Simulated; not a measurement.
**MoAs$_{2}$: computed properties**

Theory: DFT PBE, scalar-relativistic, plane waves, PAW.

Cutoff 420 eV; k points 12×12×6 on the computed 6-atom cell (Γ-centred); Gaussian smearing, width 0.10 eV; no spin polarisation.

The structure is relaxed at this level of theory with its symmetry kept. Whether it is the stable form of this composition wasn't checked.

The structure is monoclinic, space group C2/m (No. 12). Conventional cell: a = 9.146 Å, b = 3.327 Å, c = 7.765 Å, α = 90.00°, β = 119.18°, γ = 90.00°. Mo (site symmetry m) has 8 As at 2.59 to 2.75 Å as nearest neighbours. As (site symmetry m) is surrounded by 3 As at 2.47 to 2.75 Å and 3 Mo at 2.59 to 2.60 Å. As (site symmetry m) is surrounded by 5 Mo at 2.63 to 2.75 Å and 3 As at 2.96 to 2.97 Å.

```
Volume per atom                                                   : 17.19 Å³
Formation energy from the elements' standard states (uncorrected) : -0.249 eV/atom
Kohn–Sham band gap                                                : none (metal)
Density of states at the Fermi level                              : 2.20 states/eV per cell
Löwdin character within 0.5 eV of the Fermi level                 : Mo 4d 66 %, As 4p 24 %
Bader charges (e)                                                 : Mo (2 in the cell) 0.66, As (2 in the cell) -0.25, As (2 in the cell) -0.42
```

Cost: 1 run of about 5.3 core-minutes, on Arm Neoverse V2 (shared hosts).